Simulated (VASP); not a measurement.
NbTe2:

```
Te Nb
1.0
     3.72046    0.00000    0.00000
    -1.86023    3.22202    0.00000
     0.00000    0.00000    7.14827
Te Nb
2 1
Direct
  0.33333 0.66667 0.25437
  0.66667 0.33333 0.74563
  0.00000 0.00000 0.00000
```

Measurements of this composition are mostly on another form, of space group No. 12.

| Item | Value |
| --- | --- |
| Program | VASP 6.6.1 |
| Task | single point |
| Functional | PBE |
| Potentials or basis | VASP PAW PBE potentials, release 64 (Te, Nb_sv) |
| Cutoff | 520 eV |
| k mesh | 8 × 8 × 4 |
| Occupations | fermi-dirac, width 0.05 eV |
| Spin | no spin polarisation |

On this cell: pressure -0.4 GPa; largest force 0.099 eV/Å; band gap on the k mesh none (metal or under the smearing width).

The same run follows on a disturbed copy (atoms moved at random, drawn with an rms of 0.05 Å):

```
CELL_PARAMETERS angstrom
3.72046 0.00000 0.00000
-1.86023 3.22202 0.00000
0.00000 0.00000 7.14827
ATOMIC_POSITIONS crystal
Te 0.33429 0.67666 0.25116
Te 0.67594 0.34340 0.74120
Nb 0.00660 0.00327 0.99994
```

Problem. What changes?

Solution. The energy (extrapolated to zero smearing) moves by +3.0 meV/atom; pressure -0.5 GPa; largest force 0.471 eV/Å; band gap on the k mesh none (metal or under the smearing width).

Forces on the atoms (eV/Å):
```
Te   0.150 -0.077  0.277
Te  -0.022 -0.063  0.154
Nb  -0.128  0.140 -0.431
```

Stress tensor (GPa, compression positive):
```
-0.91 -0.22  0.55
-0.22 -0.97 -0.04
 0.55 -0.04  0.26
```

Caveats: this functional lacks dispersion, which binds the layers, so the pressure and a relaxed spacing across them are unreliable (some runs).

Time and hardware: of two timed runs behind this (PBE single point; inputs of 3 atoms), the shorter needed 56 s of wall time and the longer 2.8 min, on one MPI rank of Intel Xeon Platinum 8488C (Sapphire Rapids). Launch command: `mpirun -np 1 vasp_std > vasp.out`. The hosts were shared with other jobs, which can slow a run.
